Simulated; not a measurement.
**What spin–orbit coupling does to the bands of TiOs**

```xyz
2
Lattice="3.0846 0.0000 0.0000 0.0000 3.0846 0.0000 0.0000 0.0000 3.0846" Properties=species:S:1:pos:R:3 pbc="T T T"
Ti    1.5423    1.5423    1.5423
Os    0.0000    0.0000    0.0000
```

Atoms are numbered in the order listed.

The cell is the one relaxed in the Materials Project (mp-291), not relaxed further here; entries there can be hypothetical.

Methods: DFT, PBE, all-electron LAPW, scalar-relativistic; DFT, PBE, all-electron LAPW, Dirac equation with spin-orbit coupling.

The runs use a Γ-centred 12×12×12 k mesh, Fermi–Dirac smearing of 0.08 eV, basis error target 0.5 meV/atom, no spin polarisation.

Levels between -8 and 1 eV, each run counted from its own valence-band top where it has a gap, else its Fermi level. Scalar levels are listed once for both spins; with the coupling every spinor state is counted. Levels near the edges of the range can cross them.

Q: At Γ (0.000, 0.000, 0.000) the scalar-relativistic levels are -5.20 (×2), -1.29 (×3). What are they with spin–orbit coupling?

A: -5.28 (×4), -1.49 (×4), -1.01 (×2).

Q: At M (0.500, 0.500, 0.000) the scalar-relativistic levels are -5.49, -5.26, -3.12 (×2), 0.92 (×2). What are they with spin–orbit coupling?

A: -5.55 (×2), -5.33 (×2), -3.29 (×2), -3.04 (×2), 0.35 (×2).

Q: At X (0.000, 0.500, 0.000) the scalar-relativistic levels are -5.45, -3.59, -3.35, -1.60 (×2), -0.84, -0.08, 0.67 (×2). What are they with spin–orbit coupling?

A: -5.50 (×2), -3.71 (×2), -3.44 (×2), -1.90 (×2), -1.46 (×2), -0.87 (×2), -0.02 (×2), 0.56 (×2), 0.73 (×2).

Time and hardware: of two timed runs behind this (inputs of 2 atoms), the shorter needed 18 s of wall time and the longer 3 min, on one thread (processor not recorded). Launch command: `dft run input.yaml --threads 1 --pin off --max-ram 2048MiB --backend cpu --events-out ev --progress --plain --runs-dir out`. The program was a development build.
